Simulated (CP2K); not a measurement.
**AlIr under changes of volume**

One of the cells (13.427 Å³/atom); the others are scaled copies at fixed shape and fractional positions:

```
Ir Al
1.0
     2.99455    0.00000    0.00000
     0.00000    2.99455    0.00000
     0.00000    0.00000    2.99455
Ir Al
1 1
Direct
  0.50000 0.50000 0.50000
  0.00000 0.00000 0.00000
```

The cell comes from a database or a generator and needn't be the stable form of this composition.

| Quantity | Value |
| --- | --- |
| Program | CP2K 2026.2 |
| Functional | PBEsol |
| Potentials or basis | POTENTIAL_UZH Ir GTH-PBE-q17, Al GTH-PBE-q3; TZVP-MOLOPT-PBE-GTH basis |
| Density cutoff | 6123 eV |
| k mesh | 9 × 9 × 9 |
| Occupations | fermi-dirac, width 0.05 eV |
| Spin | no spin polarisation |

```tsv
volume (Å³/atom)	energy over the lowest point (meV/atom)	pressure (GPa)
12.621	?	?
12.890	18.41	11.2
13.158	4.64	5.4
13.427	0.00	0.3
13.695	3.54	-4.3
13.964	14.45	-8.5
14.232	31.92	-12.2
```

Q: What does the run at 12.621 Å³/atom give?

A: Energy over the lowest point 42.42 meV/atom; pressure 17.6 GPa.

Worked out: A Birch-Murnaghan fit of order 3 (a polynomial in V^(-2/3)) to the other rows has its minimum at 13.44 Å³/atom with B0 = V·E''(V) = 243 GPa and B' = 4.5. It gives 42.44 meV/atom at 12.621 Å³/atom, against the run's 42.42, and -dE/dV = 17.6 GPa, against 17.6.

Energies are extrapolated to zero smearing.

Caveats: the potentials were made for another functional, which shifts forces and pressure; the basis of atomic orbitals isn't converged, which shifts pressures, moduli and gaps.

Cost: 7 timed runs behind this (PBEsol single point; inputs of 2 atoms) took 51 to 93 s of wall time each (median 68 s), on one thread of Intel Xeon Platinum 8488C (Sapphire Rapids). Launch command: `OMP_NUM_THREADS=1 cp2k.psmp -i alir_eos.inp -o alir_eos.out`. The hosts were shared, so the times are rough.
